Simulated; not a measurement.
# AlCr4B4: the cost of one run

Method: DFT PBE, scalar-relativistic, plane waves, PAW.

**1. The system as given**

The structure is orthorhombic, space group Pmmm (No. 47). Conventional cell: a = 2.937 Å, b = 2.967 Å, c = 27.805 Å, α = 90.00°, β = 90.00°, γ = 90.00°. Cr (site symmetry mm2) is surrounded by 6 B at 2.19 to 2.20 Å. B (site symmetry mm2) has 2 B at 1.76 Å and 6 Cr at 2.19 to 2.20 Å as nearest neighbours. B (site symmetry mm2) is surrounded by 2 B at 1.76 Å and 6 Cr at 2.19 to 2.20 Å and 1 Al at 2.28 Å. Al (site symmetry mmm) has 2 B at 2.28 Å as nearest neighbours.

Coordinates:

```
Cr B Al
1.0
     2.93730    0.00000    0.00000
     0.00000    2.96750    0.00000
     0.00000    0.00000   27.80531
Cr B Al
4 4 1
Direct
  0.00000 0.00000 0.35964
  0.50000 0.00000 0.44163
  0.50000 0.00000 0.55837
  0.00000 0.00000 0.64036
  0.50000 0.50000 0.38314
  0.00000 0.50000 0.41813
  0.00000 0.50000 0.58187
  0.50000 0.50000 0.61686
  0.00000 0.50000 0.50000
```

Slab cut from the bulk at the bulk's listed lattice constants, lower half held.

**2. Relaxing the atoms**

Contents of input.yaml:

```yaml
crystal:
  lattice:
    - [2.9373, 0.0, 0.0]
    - [0.0, 2.9675, 0.0]
    - [0.0, 0.0, 27.8053121248]
  atoms:
    - { symbol: Cr, position: [0.0, 0.0, 0.3596435082], spin: 3.0 }
    - { symbol: B, position: [0.5, 0.5, 0.3831448907] }
    - { symbol: B, position: [0.0, 0.5, 0.4181286961] }
    - { symbol: Cr, position: [0.5, 0.0, 0.4416300786], spin: 3.0 }
    - { symbol: Al, position: [0.0, 0.5, 0.5] }
    - { symbol: Cr, position: [0.5, 0.0, 0.5583699214], spin: 3.0 }
    - { symbol: B, position: [0.0, 0.5, 0.5818713039] }
    - { symbol: B, position: [0.5, 0.5, 0.6168551093] }
    - { symbol: Cr, position: [0.0, 0.0, 0.6403564918], spin: 3.0 }
basis:
  ecutwfc: 420
  fft_grid_basis: typed
kpoints:
  mp_grid: { grid: [9, 9, 1] }
hamiltonian:
  xc: pbe
scf:
  occupations: { method: gaussian, width: 0.1 }
output:
  forces: true
  eigenvalues: true
  populations: true
efield:
  axis: 3
  dipole_correction: true
  ramp_width: 0.04
magnetization:
  spin_polarized: true
relax:
  adjacent_minimum: "off"
  f_tol: 0.04
  max_steps: 40
  constraints: [{ sites: [0, 1, 2, 3] }]
```

The run is started by

```sh
> dft run input.yaml --threads 1 --pin off --max-ram 2211MiB --backend cpu --events-out ev --progress --plain --runs-dir out
```

What time and memory should one allow on 1 thread of Arm Neoverse V2, shared host?

About 6.4 min, with a peak of 0.74 GiB.
